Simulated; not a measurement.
# LiMnO₂, several self-consistent solutions

```yaml
crystal:
  lattice:
    - [2.80800, 0.00000, 0.00000]
    - [0.00000, 4.57400, 0.00000]
    - [0.00000, 0.00000, 5.75200]
  atoms:
    - { symbol: Li, position: [0.00000, 0.00000, 0.11610] }
    - { symbol: Li, position: [0.50000, 0.50000, 0.88390] }
    - { symbol: Mn, position: [0.00000, 0.00000, 0.63477] }
    - { symbol: Mn, position: [0.50000, 0.50000, 0.36523] }
    - { symbol: O, position: [0.00000, 0.50000, 0.14230] }
    - { symbol: O, position: [0.50000, 0.00000, 0.85770] }
    - { symbol: O, position: [0.00000, 0.50000, 0.59930] }
    - { symbol: O, position: [0.50000, 0.00000, 0.40070] }
```

All energies were calculated with an electronic-structure code (PBE; 420 eV; 8×5×4 Γ-centred mesh; fermi-dirac occupations of width 0.050 eV). The atoms are fixed and numbered as listed; spin is collinear, without spin-orbit coupling.

Different starts of the self-consistent cycle ended in different solutions. Their moments in μB:

```csv
state,Mn3,Mn4,other atoms together,size of the net moment a cell
A,3.13,3.13,0.50,7.98
B,0.00,0.00,0.00,0.00
C,3.07,-3.07,0.00,0.00
```

Site moments are taken in small spheres that don't touch (radius about 0.4 of the atom's shortest bond), so those of the magnetic atoms read low, and they needn't add up to the net moment. State B was run without spin polarisation.

Task: Which state has the lowest energy at zero smearing, and how far up are the others?

Result: State C (antiparallel, compensated) is lowest; A (parallel moments) lies 13.0 meV above it, B (without moments) lies 362 meV above it, all counted an atom of the cell.

Task: Compare the parallel order A with the antiparallel order C.

Result: Between A and C the moments keep their size (3.13 against 3.07 μB in the mean), so the difference mostly measures the exchange between the flipped sites: the antiparallel order gains 52 meV for each Mn atom. The nearest flipped pair stands 3.10 Å apart. Flipped pairs are linked through O; the widest Mn–O–Mn angle among the nearer links is 94°, at 3.10 Å between the metal atoms.

Task: How much does the cell gain by forming moments?

Result: 362 meV an atom of the cell, or 1446 meV for each Mn atom, against state B, which has none. A run without spin would miss this and give wrong energies and forces. That state isn't the paramagnet, which keeps its moments, so this is no ordering energy.

The cell is that of a Crystallography Open Database entry, unchanged.

Caveats: only orders that fit this cell and collinear spins were tried, so the true order may need a larger cell or canted moments; atoms and cell are not relaxed, and each state would relax in its own way; semilocal functionals without U often misplace the states of 3d oxides, halides and chalcogenides; the k mesh is coarse, so differences of a few meV are uncertain where a state is a metal; one start a pattern, so a lower state of the same pattern may exist; the nearest magnetic pairs stand parallel in every state found, so their coupling isn't measured.
